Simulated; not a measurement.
**Sn-119 Mössbauer parameters in SnO₂**

Cell: a computed structure from the Materials Project (it need not be an observed phase), taken as it stands.

Space group I4/m (No. 87); a = 10.7466, c = 3.2325 Å.

| site | Wyckoff | site symmetry | x | y | z |
| --- | --- | --- | --- | --- | --- |
| Sn | 8h | m.. | 0.1689 | 0.3511 | 0.0000 |
| O5 | 8h | m.. | 0.9570 | 0.6610 | 0.5000 |
| O9 | 8h | m.. | 0.7944 | 0.8451 | 0.0000 |

One atom of each set is listed; the run and its k-mesh use a cell of 12 atoms with edges of 7.77, 7.77, 7.77 Å.

Level of theory: DFT, PBE, plane waves and PAW, scalar-relativistic, 420 eV cutoff, Γ-centred 8×8×8 k-points, Fermi–Dirac smearing 0.02 eV.

Isomer shifts (against SnO₂) follow from the electron density at the nucleus, δ = α(ρ − ρ₀), with α = 0.099 mm s⁻¹ a₀³ and ρ₀ = 183191.44 a₀⁻³ from a line fitted to 8 measured compounds at this level of theory (rms miss 0.12 mm/s). ΔE_Q = ½eQV_zz(1 + η²/3)^½ with Q = -0.132 b for the 23.9 keV state.

(1) Give the isomer shift and quadrupole splitting of each Sn site.

## Answers

(1) 

| site | atoms | first shell | ρ − ρ₀ (a₀⁻³) | δ (mm/s) | ΔE_Q (mm/s) | η |
| --- | --- | --- | --- | --- | --- | --- |
| Sn | 4 | 6 O at 2.06–2.14 Å | 2.0 | 0.19 | -0.63 | 0.40 |

The shift of Sn is typical of Sn(IV) in an ionic setting.

The largest force is 0.3 eV/Å, so the atoms aren't at the calculated equilibrium and relaxing them would move these values. Without spin–orbit coupling (the program notes it for Sn) the gradients can shift by some per cent, and by up to a factor of two, as the program warns.

Timing: a run of the calculation behind this (12 atoms in its input) needed 84 s of wall time on one thread of Arm Neoverse V1. The command was `dft run input.yaml --threads 1 --pin off --max-ram 2560MiB --backend cpu --events-out ev --progress --plain --runs-dir out`. The host was shared, and the program was a development build.
